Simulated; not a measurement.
## K₂CO₃, one structure, two calculations

Cell: a Materials Project structure (computed, not necessarily an observed phase), ions relaxed with PBE at fixed cell.

Space group P6_3/mmc (No. 194); a = 5.7421, c = 6.8159 Å, γ = 120.00°.

```csv
site,Wyckoff,site symmetry,x,y,z
K1,2c,-6m2,0.6667,0.3333,0.7500
K3,2a,-3m.,0.0000,0.0000,0.5000
C,2d,-6m2,0.3333,0.6667,0.7500
O,6h,mm2,0.5943,0.7972,0.7500
```

One atom of each set is listed.

First run. Level of theory: DFT, PBE, plane waves and PAW, scalar-relativistic, 420 eV cutoff, Γ-centred 5×5×4 k-points, Fermi–Dirac smearing 0.02 eV.

| site | V_zz (10²¹ V/m²) | η |
| --- | --- | --- |
| K1 | 4.33 | 0.00 |
| K3 | -0.49 | 0.00 |
| C | 2.62 | 0.00 |
| O | -11.64 | 0.99 |

Second run. The same atoms and settings, except that the functional is r2SCAN and the cutoff is 500 eV.

Q: What does the second run give?

A: 

| site | V_zz | η | change of V_zz |
| --- | --- | --- | --- |
| K1 | 4.51 | 0.00 | +0.18 |
| K3 | -0.45 | 0.00 | +0.04 |
| C | 3.10 | 0.00 | +0.48 |
| O | -12.08 | 0.99 | -0.44 |

The largest change of V_zz is on C, from 2.62 to 3.10. In per cent, |V_zz| changes by +4 on K, +18 on C, +4 on O (all sites that start above 0.5).

For the second run: The largest force is 0.5 eV/Å, so the atoms aren't at the calculated equilibrium and relaxing them would move these values.

Cost: of two timed runs behind this (inputs of 12 atoms), the shorter took 26 s of wall time and the longer 27 s, on one thread of AMD EPYC 7R43 (Zen 3). Launch command: `dft run input.yaml --threads 1 --pin off --max-ram 2560MiB --backend cpu --events-out ev --progress --plain --runs-dir out`. The hosts were shared, so the times are rough. The program was a development build.
